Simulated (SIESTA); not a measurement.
Runs of SIESTA 5.4.2 on HfSeS. The cell holds a slab with vacuum, 6 atoms: a = 3.702 Å, b = 3.702 Å, c = 24.256 Å, α = 90.00°, β = 90.00°, γ = 120.00°. 

```csv
level,U,gap on the mesh (eV),largest force (eV/Å)
PBE+U,Hf d U = 4 eV,(b),0.91
PBE,-,0.70,0.61
PBE+U,Hf d U = 6 eV,2.12,1.19
PBE+U,Hf d U = 8 eV,(a),1.44
PBE+U,Hf d U = 2 eV,1.04,0.76
```

Alike in all rows: task single point; potentials or basis PseudoDojo 0.4 standard (PBE files), DZP (energy shift 0.003 Ry; two zetas on semicore shells); no spin polarisation; cell as given; k mesh 8 × 8 × 1; smearing fermi-dirac 0.05 eV; grid cutoff 800 Ry; energy shift 0.003 Ry.

Task: Estimate the missing entries.

Result: (a) 2.84; (b) 1.51.

Caveats: spin-orbit coupling is left out, which moves the levels of the heavy elements; the basis of atomic orbitals isn't converged, which shifts pressures, moduli and gaps.

A k mesh can miss the band edges, and the runs leave out spin-orbit coupling on Hf, Se.

Wall-clock times with 6 atoms in the input: PBE single point, 2.2 min; PBE+U single point (4 runs), 3 to 4.7 min each. They ran on one thread of Arm Neoverse V2. The times give a sense of scale, and aren't a controlled comparison. The hosts were shared, so the times are rough.
